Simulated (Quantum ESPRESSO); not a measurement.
**Cu3Pd: equation of state with LDA**

Crystal: Cu3Pd.

```xyz
4
Lattice="3.6900 0.0000 0.0000 0.0000 3.6900 0.0000 0.0000 0.0000 3.6900" Properties=species:S:1:pos:R:3 pbc="T T T"
Pd    0.0000    0.0000    0.0000
Cu    1.8450    1.8450    0.0000
Cu    1.8450    0.0000    1.8450
Cu    0.0000    1.8450    1.8450
```

| Property | Result |
| --- | --- |
| Program | Quantum ESPRESSO 7.5 |
| Task | equation of state |
| Functional | LDA |
| Potentials or basis | GBRV 1.5 LDA |
| Cutoff | 762 eV |
| Density cutoff | 6095 eV |
| k mesh | 7 × 7 × 7 |
| Occupations | fermi-dirac, width 0.05 eV |
| Spin | no spin polarisation |

- Equilibrium volume: 11.84 Å³/atom (rough: see the caveat)
- Bulk modulus: 197 GPa (rough)

Energy against volume, from the lowest point:
```tsv
volume (Å³/atom)	energy (meV/atom)
11.807	0.00
12.058	2.32
12.310	10.43
12.561	23.79
12.812	41.70
13.063	63.59
13.315	88.96
```

All runs of the series together: 4.6 min on 2 threads of Intel(R) Xeon(R) Platinum 8259CL CPU @ 2.50GHz (Skylake/Cascade Lake), with other jobs on the host.

Caveat: the minimum lies near or beyond the end of the volumes run.
